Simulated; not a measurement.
The system is HfS2.

```
CELL_PARAMETERS angstrom
3.63966 0.00000 0.00000
-1.81983 3.15204 0.00000
0.00000 0.00000 6.05556
ATOMIC_POSITIONS crystal
Hf 0.00000 0.00000 0.00000
S 0.33333 0.66667 0.23605
S 0.66667 0.33333 0.76395
```

The cell is a database's computed one.

```yaml
Program: an electronic-structure code
Task: relaxation of cell and atoms
Functional: LDA
Potentials_or_basis: built-in PAW
Cutoff: "420 eV (not typed: the program's choice for these potentials)"
k_mesh: 8 × 8 × 5
Occupations: fermi-dirac, width 0.05 eV
Spin: no spin polarisation
Hubbard_terms: Hf d U = 5 eV
```

At the start: volume 23.16 Å³/atom.

Question: Where does the relaxation end?

Answer: It ends after 6 steps and the volume is 22.28 Å³/atom (-3.8 %); space group P-3m1 (No. 164, to 0.05 Å).

Step by step:
| step | energy change (eV) | largest force (eV/Å) | volume (Å³) |
| --- | --- | --- | --- |
| 1 | 0.0000 | 0.1313 | 69.47 |
| 2 | -0.0184 | 0.0197 | 69.61 |
| 3 | -0.0264 | 0.0911 | 67.08 |
| 4 | -0.0272 | 0.0149 | 66.69 |
| 5 | -0.0273 | 0.0020 | 66.83 |
| 6 | -0.0270 | 0.0021 | 66.83 |

Final structure:
```xyz
3
Lattice="3.6810 0.0000 0.0000 -1.8405 3.1879 0.0000 0.0000 0.0000 5.6953" Properties=species:S:1:pos:R:3 pbc="T T T"
Hf    0.0000    0.0000    0.0000
S     0.0000    2.1252    1.4166
S     1.8405    1.0626    4.2787
```

Caveat: the plane-wave basis is chosen anew once the cell has moved, so the energies of steps on either side of that aren't comparable; the PAW data sets come from PBE, with cores solved anew for the run's functional, which leaves a small shift of forces and pressure.

The LDA+U cell relaxation behind this (3 atoms in its input) took 13 s of wall time on 2 threads of Arm Neoverse V2, with a peak memory of 0.38 GiB. Command: `dft run input.yaml --threads 2 --pin off --max-ram 5120MiB --backend cpu --events-out ev --progress --plain --runs-dir out`. The host was shared with other jobs. The program was a development build.
